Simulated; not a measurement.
## Structures of HgSb: which is lowest?

Plane-wave DFT with scalar-relativistic PAW potentials, cutoff 500 eV, Γ-centred meshes chosen by cell and gap, Gaussian smearing with energies taken to zero width. Every cell was relaxed (cell and atoms) in a run of its own, within the symmetry of its start. Functional: r2SCAN.

Relaxed structures (starts from databases or built by putting these elements on another compound's sites):
A. R-3m, 6 atoms in the computed cell, a = 4.198 Å, c = 10.493 Å; sites (symmetry × multiplicity) Hg -3m × 3, Sb -3m × 3; start: built
B. P-6m2, 2 atoms in the computed cell, a = 4.372 Å, c = 3.434 Å; sites (symmetry × multiplicity) Hg -6m2 × 1, Sb -6m2 × 1; start: built

**Question.** Rank them by energy. Could pressure change the order?

**Answer.**
| structure | group | E − E(lowest) (meV/atom) | V (Å³/atom) | gap on mesh (eV) |
| --- | --- | --- | --- | --- |
| A | R-3m | 0.0 | 26.69 | 0.00 |
| B | P-6m2 | 95 | 28.43 | 0.00 |

A is lowest, 95 meV/atom under B. The lowest is also the densest of these, so pressure wouldn't bring one of the others in at first order. Other structures may lie lower than all of these, and vibrations aren't counted.

Spin-orbit coupling is left out, which matters for the bands of heavy elements.

Of two timed runs behind this (r2SCAN cell relaxation; inputs of 2 to 6 atoms), the shorter took 3 min of wall time and the longer 3.3 min, on one thread of Intel Xeon 6975P-C (Granite Rapids) or Intel Xeon Platinum 8488C (Sapphire Rapids). The hosts were shared with other jobs. The program was a development build.
